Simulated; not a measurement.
# Zone-centre phonons of LiC: input and output

These are results of an electronic-structure code, DFT PBEsol, scalar-relativistic, plane waves, PAW, not measurements.

Launched with:
```bash
dft run input.yaml --threads 1 --pin off --max-ram 4096MiB --backend cpu --events-out ev --progress --plain --runs-dir out
```

Input (bare energies are in eV):
```yaml
crystal:
  lattice:
    - [-1.7865178371, 2.4025574352, 2.6524362802]
    - [1.7865178371, -2.4025574352, 2.6524362802]
    - [1.7865178371, 2.4025574352, -2.6524362802]
  atoms:
    - { symbol: Li, position: [0.7385686321, 0.2385686321, 0.5] }
    - { symbol: Li, position: [0.2614313679, 0.7614313679, 0.5] }
    - { symbol: C, position: [0.1307861647, 0.0, 0.1307861647] }
    - { symbol: C, position: [0.8692138353, 0.0, 0.8692138353] }
basis:
  ecutwfc: 420
kpoints:
  mp_grid: { grid: [8, 8, 8] }
hamiltonian:
  xc: pbesol
scf:
  occupations: { method: fixed }
output:
  eigenvalues: true
phonons:
  method: dfpt
  dielectric: true
  rigid_motions: translations
  raman: true
  eigenvectors: true
```

The end of the output:
```
--- Phonons (Γ-DFPT): 6 representative perturbations + reference, on 260 of 512 k-points (Σ response iterations 18) ---
  k mesh reduced under 1 symmetry operation, with k and −k counted as one. Each operation leaves every solved perturbation unchanged. A smaller set is not considered because the run solves the response ...
  ASR residual: 2.493e-4 → 0.000e0 eV/Å²; symmetrization residual: 5.950e-7 eV/Å²
  ASR residual per site (eV/Å²): 2.70e-5 2.70e-5 2.49e-4 2.49e-4
  Γ frequencies (cm⁻¹): 0.00 0.00 0.00 289.82 312.06 345.78 372.41 373.56 412.45 430.69 468.24 1886.11
  ε∞ (high-frequency dielectric tensor):
        3.046719     0.000000    -0.000000
       -0.000000     3.896561     0.000000
       -0.000000    -0.000000     3.311530
  ε⁰ (static dielectric tensor: ions relaxed, cell fixed):
        6.276024    -0.000000     0.000000
       -0.000000     5.961157    -0.000000
        0.000000    -0.000000     6.413082
  ε⁰ − ε∞ (ionic part):
        3.229305    -0.000000     0.000000
       -0.000000     2.064596    -0.000000
        0.000000    -0.000000     3.101552
  softest optical mode at Γ: 289.82 cm⁻¹; the repairs (sum rule, projections) moved no ω² at Γ by more than (2.43 cm⁻¹)²
  Born effective charges Z* (e; rows j = field, columns β = displacement):
    site 0:
         0.95477   -0.00000   -0.00000
         0.00000    0.88289    0.00000
        -0.00000    0.00000    0.93857
    site 1:
         0.95477   -0.00000   -0.00000
         0.00000    0.88289    0.00000
        -0.00000    0.00000    0.93857
    site 2:
        -0.95477    0.00000    0.00000
        -0.00000   -0.88289   -0.00000
         0.00000   -0.00000   -0.93857
    site 3:
        -0.95477    0.00000    0.00000
        -0.00000   -0.88289   -0.00000
         0.00000   -0.00000   -0.93857
  Z* charge neutrality: 4.436e-5 e pre-enforcement
  k-mesh period / interband length: 32.0 Å / 1.33 Å = 24.01 at k = (0.0000, 0.0000, 0.0000), direct gap 3.425 eV — 14 or more, which is no proof of convergence
  Raman tensors (in the event stream and the table raman_tensors.tsv): an entry may err by 7.9e-3 Å², one of the second-order susceptibility by 9.8e-20 pm/V (basis, points and sum rule); their sum over the sites missed zero by 3.553e-15 Å² ...
  optical modes at Γ without the LO–TO term, one row a degenerate level:
      ω (cm⁻¹) modes IR ((D/Å)²/amu) static Raman (Å⁴/amu) depolarisation
        289.82      1             0.0000                54.5308           0.750
        312.06      1             0.0000                 0.1316           0.750
        345.78      1             0.0000                19.7992           0.750
        372.41      1             9.5628                 0.0000               —
        373.56      1             9.2410                 0.0000               —
        412.45      1             0.0000                 0.2897           0.750
        430.69      1             8.1771                 0.0000               —
        468.24      1             0.0000                 0.8175           0.329
       1886.11      1             0.0000              1214.3172           0.068
  optical modes at Γ + LO–TO along q̂ = [1.0000, 0.0000, 0.0000]:
      ω (cm⁻¹) modes IR ((D/Å)²/amu) static Raman (Å⁴/amu) depolarisation
        289.82      1             0.0000                54.5308           0.750
        312.06      1             0.0000                 0.1316           0.750
        345.78      1             0.0000                19.7992           0.750
        373.56      1             9.2410                 0.0000               —
        412.45      1             0.0000                 0.2897           0.750
        430.69      1             8.1771                 0.0000               —
        468.24      1             0.0000                 0.8175           0.329
        534.50      1             9.5628                 0.0000               —
       1886.11      1             0.0000              1214.3172           0.068
  optical modes at Γ + LO–TO along q̂ = [0.0000, 1.0000, 0.0000]:
      ω (cm⁻¹) modes IR ((D/Å)²/amu) static Raman (Å⁴/amu) depolarisation
        289.82      1             0.0000                54.5308           0.750
        312.06      1             0.0000                 0.1316           0.750
        345.78      1             0.0000                19.7992           0.750
        372.41      1             9.5628                 0.0000               —
        373.56      1             9.2410                 0.0000               —
        412.45      1             0.0000                 0.2897           0.750
        468.24      1             0.0000                 0.8175           0.329
        532.71      1             8.1771                 0.0000               —
       1886.11      1             0.0000              1214.3172           0.068
  optical modes at Γ + LO–TO along q̂ = [0.0000, 0.0000, 1.0000]:
      ω (cm⁻¹) modes IR ((D/Å)²/amu) static Raman (Å⁴/amu) depolarisation
        289.82      1             0.0000                54.5308           0.750
        312.06      1             0.0000                 0.1316           0.750
        345.78      1             0.0000                19.7992           0.750
        372.41      1             9.5628                 0.0000               —
        412.45      1             0.0000                 0.2897           0.750
        430.69      1             8.1771                 0.0000               —
        468.24      1             0.0000                 0.8175           0.329
        519.85      1             9.2410                 0.0000               —
       1886.11      1             0.0000              1214.3172           0.068
```

The run took 23 min on 1 thread of Arm Neoverse V2, on a shared host, peak memory 2.9 GiB.